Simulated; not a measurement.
## MoSe$_{2}$ (P6_3/mmc), work and stress of cleavage

These are results of DFT PBE+D3(BJ), scalar-relativistic, plane waves, PAW, not measurements. Settings: plane waves to 420 eV, k-mesh 9×9×2 (Γ-centred), Gaussian smearing 0.05 eV. No spin polarisation. Energies are free energies at this smearing, counted from the undisturbed cell; pressure is positive in compression.

The starting cell (relaxed at this level):

```
Mo Se
1.0
    -3.27620    0.00000    0.00000
    -1.63810   -2.83727    0.00000
     0.00000    0.00000   12.73177
Mo Se
2 4
Direct
  0.33333 0.33333 0.25000
  0.66667 0.66667 0.75000
  0.33333 0.33333 0.61848
  0.66667 0.66667 0.11848
  0.33333 0.33333 0.88152
  0.66667 0.66667 0.38152
```

The cut lies on the cell's a–b face, a (0 0 1) plane (indices in the standard cell, whose axes needn't be the Cartesian ones shown) of area 9.30 Å², between layers 3.02 Å apart. Vector c is lengthened by d along the normal with the atoms' Cartesian places fixed: one unrelaxed cut a cell. The traction is positive where the two halves pull on each other.

| d (Å) | energy (J/m²) | traction (GPa) |
| --- | --- | --- |
| -0.30 | 0.068 | -5.28 |
| -0.15 | 0.014 | -2.07 |
| 0.00 | 0.000 | -0.01 |
| 0.25 | 0.025 | 1.79 |
| 0.50 | 0.080 | 2.44 |
| 0.75 | 0.143 | 2.52 |
| 1.00 | 0.204 | 2.35 |
| 1.50 | 0.308 | 1.80 |
| 2.00 | 0.384 | 1.28 |
| 3.00 | 0.475 | 0.62 |
| 4.50 | 0.535 | 0.24 |
| 6.00 | 0.559 | 0.11 |

**Question.** What are the work of separation and the cleavage stress, and do they fit the universal binding curve?

**Answer.** The energy levels off near W ≈ 0.559 J/m² (the traction is down to 0.11 GPa), the energy of the two unrelaxed faces, 0.280 J/m² each on average. The largest sampled traction is 2.52 GPa at d = 0.75 Å, and a parabola through it and its two neighbours peaks at σ_max ≈ 2.53 GPa, d ≈ 0.71 Å. The curve E = W[1 − (1 + d/ℓ)exp(−d/ℓ)] peaks in traction at d = ℓ with σ_max = W/(eℓ); with 1 J/m² per Å = 10 GPa this W and σ_max give ℓ = 0.81 Å. A parabola through that curve at the same three d peaks at 0.83 Å, against 0.71 Å here, a fair fit. Real crystals break at far lower stress, because cracks concentrate it, and on the plane of lowest W, which needn't be this one.

The cut is rigid; relaxing the faces lowers these energies and usually the stresses.

Cost: 12 runs of about 1.1 core-minutes in all, on Intel Xeon 6975P-C (Granite Rapids) (shared hosts).